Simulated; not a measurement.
## Relativity in CdAg

```yaml
crystal:
  lattice:
    - [3.35272, 0.00000, 0.00000]
    - [0.00000, 3.35272, 0.00000]
    - [0.00000, 0.00000, 3.35272]
  atoms:
    - { symbol: Cd, position: [0.50000, 0.50000, 0.50000] }
    - { symbol: Ag, position: [0.00000, 0.00000, 0.00000] }
```

Atoms are numbered in the order listed.

The cell is the one relaxed in the Materials Project (mp-2642), not relaxed further here; entries there can be hypothetical.

One fixed cell is solved with r²SCAN by full-potential LAPW under different relativistic treatments. Pressure is positive in compression.

The runs use a Γ-centred 11×11×11 k mesh, Fermi–Dirac smearing of 0.05 eV, basis error target 1 meV/atom, no spin polarisation.

| setting | P (GPa) |
| --- | --- |
| scalar-relativistic | -0.67 |
| non-relativistic | 4.95 |
| scalar-relativistic, point nuclei | -0.67 |

Time and hardware: 3 timed runs behind this (inputs of 2 atoms) took 32 to 38 s of wall time each, on one thread of Arm Neoverse N1 or Arm Neoverse V1. The hosts were shared, and the program was a development build.
